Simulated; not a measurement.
YSb:

```xyz
2
Lattice="0.0000 3.0950 3.0950 3.0950 0.0000 3.0950 3.0950 3.0950 0.0000" Properties=species:S:1:pos:R:3 pbc="T T T"
Sb    0.0000    0.0000    0.0000
Y     3.0950    3.0950    3.0950
```

- Program: an electronic-structure code
- Task: relaxation of cell and atoms
- Functional: PBE
- Dispersion: D3(BJ)
- Potentials or basis: built-in PAW
- Cutoff: 420 eV (not typed: the program's choice for these potentials)
- k mesh: 8 × 8 × 8
- Occupations: fermi-dirac, width 0.05 eV
- Spin: no spin polarisation

At the start: volume 29.65 Å³/atom.

Task: How do energy, volume and symmetry change on relaxing?

Result: It ends after 5 steps and the volume is 28.73 Å³/atom (-3.1 %); space group Fm-3m (No. 225, to 0.05 Å).

The path:
```tsv
step	energy change (eV)	largest force (eV/Å)	volume (Å³)
1	0.0000	0.0000	59.29
2	-0.0046	0.0000	56.09
3	-0.0114	0.0000	57.53
4	-0.0115	0.0000	57.47
5	-0.0112	0.0000	57.47
```

Final structure:
```cif
data_structure
_symmetry_space_group_name_H-M 'P 1'
_symmetry_Int_Tables_number 1
_cell_length_a 4.3316
_cell_length_b 4.3316
_cell_length_c 4.3316
_cell_angle_alpha 60.000
_cell_angle_beta 60.000
_cell_angle_gamma 60.000
_cell_volume 57.47
loop_
_atom_site_label
_atom_site_type_symbol
_atom_site_fract_x
_atom_site_fract_y
_atom_site_fract_z
_atom_site_occupancy
Sb1 Sb 0.00000 0.00000 0.00000 1
Y1 Y 0.50000 0.50000 0.50000 1
```

Caveat: the plane-wave basis is chosen anew once the cell has moved, so the energies of steps on either side of that aren't comparable.

Timing: the PBE+D3(BJ) cell relaxation behind this (2 atoms in its input) took 1.5 s on 2 threads of AMD EPYC 9R45 (Zen 5), with a peak memory of 0.4 GiB. Launch command: `dft run input.yaml --threads 2 --pin off --max-ram 5632MiB --backend cpu --events-out ev --progress --plain --runs-dir out`. The host was shared, and the program was a development build.
